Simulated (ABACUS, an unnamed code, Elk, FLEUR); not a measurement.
Fitting the PBE energy curve of LiF

Space group Fm-3m (No. 225). a = 4.028 Å, b = 4.028 Å, c = 4.028 Å, α = 90.00°, β = 90.00°, γ = 90.00°
```tsv
atom	site	symmetry	x	y	z
F	4b	m-3m	0.5000	0.0000	0.0000
Li	4a	m-3m	0.0000	0.0000	0.0000
```

The cell was scaled at fixed shape and fractions and run with Elk, all-electron APW+lo, large basis; PBE, k mesh 11 × 11 × 11 on the cell of 2 atoms, fermi-dirac occupations of 0.05 eV, no spin polarisation, no spin-orbit coupling. Energies are those that the program minimises, any entropy of the smearing included.

```tsv
V (Å³/atom)	energy over the lowest row (meV/atom)
7.6790	15.165
7.8424	8.726
8.0058	?
8.1692	1.319
8.3326	0.000
8.4959	0.067
8.6593	1.387
```

Q: Fit the third-order Birch-Murnaghan form, give V0, B0 and B′, and predict the energy left open.

A: With y = (V0/V)^(2/3), E = E0 + (9 V0 B0/16) [(y - 1)³ B′ + (y - 1)² (6 - 4y)]. Least squares through the rows shown give V0 = 8.4052 Å³/atom, E0 = -0.133 meV, B0 = 66.78 GPa (1 eV/Å³ = 160.218 GPa) and B′ = 4.21, with a largest miss of 0.004 meV. At V = 8.0058 the form with these constants gives 4.171 meV; the run gave 4.172 meV an atom. Other set-ups at this level, from all their volumes (Å³/atom, GPa): ABACUS, PseudoDojo NC SR 0.4.1 PBE standard, plane waves: V0 8.374, B0 67.46; the unnamed code, unnamed-code PAW (earlier soft set): V0 8.412, B0 66.98; the unnamed code, PseudoDojo standard: V0 8.375, B0 67.51; FLEUR, all-electron, FLAPW: V0 8.378, B0 66.55.

Wall times with 2 atoms in the input, where recorded: PBE equation of state in the unnamed code (2 runs), 4.8 to 8 s each on 1 to 2 threads. They ran on various Arm Neoverse and Intel Xeon processors. The times give a sense of scale. The hosts were shared, so the times are rough. The unnamed code was a development build.
